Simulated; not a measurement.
## Computed properties of InBi

```xyz
4
Lattice="4.9720 0.0000 0.0000 0.0000 4.9720 0.0000 0.0000 0.0000 4.8300" Properties=species:S:1:pos:R:3 pbc="T T T"
In    0.0000    0.0000    0.0000
In    2.4860    2.4860    0.0000
Bi    0.0000    2.4860    1.8620
Bi    2.4860    0.0000    2.9680
```

Atoms are numbered in the order listed.

The cell is COD entry 1527698, as deposited and not checked against the literature; nothing was relaxed. It differs from other determinations.

Spin–orbit coupling is left out, though it moves levels of the heavy atoms by tenths of an eV or more.

Levels of theory: DFT, PBE, all-electron LAPW, scalar-relativistic; DFT, PBE, PAW with the program's default frozen-core files, scalar-relativistic.

For LAPW: a Γ-centred 8×8×9 k mesh, Fermi–Dirac smearing of 0.05 eV, basis error target 1 meV/atom, no spin polarisation. PAW takes a cutoff of 420 eV at this cell. The runs share mesh, smearing and spin set-up. Values come from LAPW unless marked.

```json
{
 "Largest force": "0.295 eV/Å on Bi3",
 "Volume per atom": "29.85 Å³"
}
```

Predict this quantity. Density of states at the Fermi level (0.2 eV bin).

0.70 states/eV per cell.

Predict this quantity. Stress xx, yy, zz (compression positive).

1.83, 1.83, 2.91 GPa.

Give the computed value. Löwdin charges (with 0.09 e of the cell spilling out of the atomic basis, so their sizes and signs hang on that basis).

In1 -0.08, Bi3 0.12 e.

Give the computed value. Pressure at this cell.

2.19 GPa.

Give the computed value. Bader charges (from the PAW run).

In1 +0.21, Bi3 -0.21 e.

Band gap: what does the calculation give?

none: bands cross the Fermi level, a metal.

Run times: of two timed runs behind this (inputs of 4 atoms), the shorter needed 60 s of wall time and the longer 4 min, on one thread of Arm Neoverse V1. Launch command: `dft run input.yaml --threads 1 --pin off --max-ram 3072MiB --backend cpu --events-out ev --progress --plain --runs-dir out`. The hosts were shared, so the times are rough. The program was a development build.
